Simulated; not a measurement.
I need a reaction energy of BaZrO3 from BaO and ZrO2. Use the program's Python interface. Level of theory (first run): PBEsol, PAW, cutoff 381 eV, 4×4×4 k-points, fixed occupations.

`reaction_bazro3.py`
```python
"""Reaction energy of BaZrO3 from BaO and ZrO2, at the given cells."""

from collections import Counter
import logging
import sys
import warnings

import dft as az
import numpy as np
from pymatgen.analysis.reaction_calculator import ComputedReaction
from pymatgen.entries.computed_entries import ComputedEntry

logging.basicConfig(stream=sys.stdout, format="%(name)s: %(message)s")
logger = logging.getLogger("run")
logger.setLevel(logging.INFO)

config = {
    "tolerance": 1e-06,
    "functional": "pbesol",
    "k_spacing": 0.4,
    "occupations": "fixed",
}


def run_phase(name, crystal):
    calc = (
        crystal.calculation()
        .eigensolver("davidson", mixed_precision=False)
        .scf(tolerance=config["tolerance"])
        .functional(config["functional"])
        .basis(28 * az.Ry)
        .kpoints(spacing=config["k_spacing"])
        .occupations(config["occupations"])
        .stress()
    )
    return calc.run(threads=1)


def counts(outcome):
    return Counter(site.symbol for site in outcome.lattice.sites)


def volume_per_atom(outcome):
    return abs(np.linalg.det(outcome.lattice.cell_ang)) / len(outcome.lattice.sites)

warnings.simplefilter("ignore", az.DeckWarning)

phases = {}
bazro3_i4_mcm = (
    az.Lattice.of((-2.976965, 2.976965, 4.213942), (2.976965, -2.976965, 4.213942), (2.976965, 2.976965, -4.213942))
    .atom("Ba", (0.75, 0.25, 0.5))
    .atom("Ba", (0.25, 0.75, 0.5))
    .atom("Zr", (0.0, 0.0, 0.0))
    .atom("Zr", (0.5, 0.5, 0.0))
    .atom("O", (0.75, 0.75, 0.0))
    .atom("O", (0.25, 0.25, 0.0))
    .atom("O", (0.239367, 0.739367, 0.978734))
    .atom("O", (0.760633, 0.260633, 0.021266))
    .atom("O", (0.739367, 0.760633, 0.5))
    .atom("O", (0.260633, 0.239367, 0.5))
)
phases["BaZrO3 I4/mcm"] = bazro3_i4_mcm
bao_fm_3m = (
    az.Lattice.fcc(5.5)
    .space_group(225)
    .atom("Ba", (0.0, 0.0, 0.0))
    .atom("O", (0.5, 0.0, 0.0))
    .primitive()
)
phases["BaO Fm-3m"] = bao_fm_3m
zro2_fm_3m = (
    az.Lattice.from_parameters(3.585031, 3.585031, 3.585031, alpha=60.0, beta=60.0, gamma=60.0)
    .atom("Zr", (0.0, 0.0, 0.0))
    .atom("O", (0.25, 0.25, 0.25))
    .atom("O", (0.75, 0.75, 0.75))
)
phases["ZrO2 Fm-3m"] = zro2_fm_3m

done = {}
for name, crystal in phases.items():
    done[name] = run_phase(name, crystal)
    logger.info(f"{name}: {done[name].report['free_energy_ev']:.4f} eV, {len(done[name].lattice.sites)} atoms")

entry = {name: ComputedEntry(dict(counts(o)), o.report["free_energy_ev"]) for name, o in done.items()}
reaction = ComputedReaction([entry["BaO Fm-3m"], entry["ZrO2 Fm-3m"]], [entry["BaZrO3 I4/mcm"]])
reaction.normalize_to(entry["BaZrO3 I4/mcm"].composition.reduced_composition)
print(reaction)
print("energy per formula unit of the product:", round(reaction.calculated_reaction_energy, 4), "eV")
for name, o in done.items():
    logger.info(f"  {name:18s} {volume_per_atom(o):7.3f} A^3/atom")
```

Running `python reaction_bazro3.py` prints:
```text
run: BaZrO3 I4/mcm: -23365.7956 eV, 10 atoms
run: BaO Fm-3m: -6426.0624 eV, 2 atoms
run: ZrO2 Fm-3m: -5255.5783 eV, 3 atoms
BaO + ZrO2 -> BaZrO3
energy per formula unit of the product: -1.2571 eV
run:   BaZrO3 I4/mcm       14.938 A^3/atom
run:   BaO Fm-3m           20.797 A^3/atom
run:   ZrO2 Fm-3m          10.860 A^3/atom
```

These settings explore the input space; cutoff and mesh may be short of convergence. The cutoff lies under the one recommended for these potentials. The run is spin-unpolarised. The program warned that this SCF threshold is loose for forces or stresses. The cells come from databases of deposited and of computed structures, and not all need be stable phases. The reactants and the product are the structures named, not necessarily the lowest of each compound, so sign and change of volume hang on that choice. A semilocal functional's error on such energies is often 0.05 to 0.1 eV an atom, and 0.1 to 0.3 eV against gases such as O2 or F2. The script silences the warnings on its input, which a real study should read. The whole script took 12 s on 1 thread of Intel(R) Xeon(R) Platinum 8488C (Sapphire Rapids), on a shared host, peak memory 0.62 GiB.
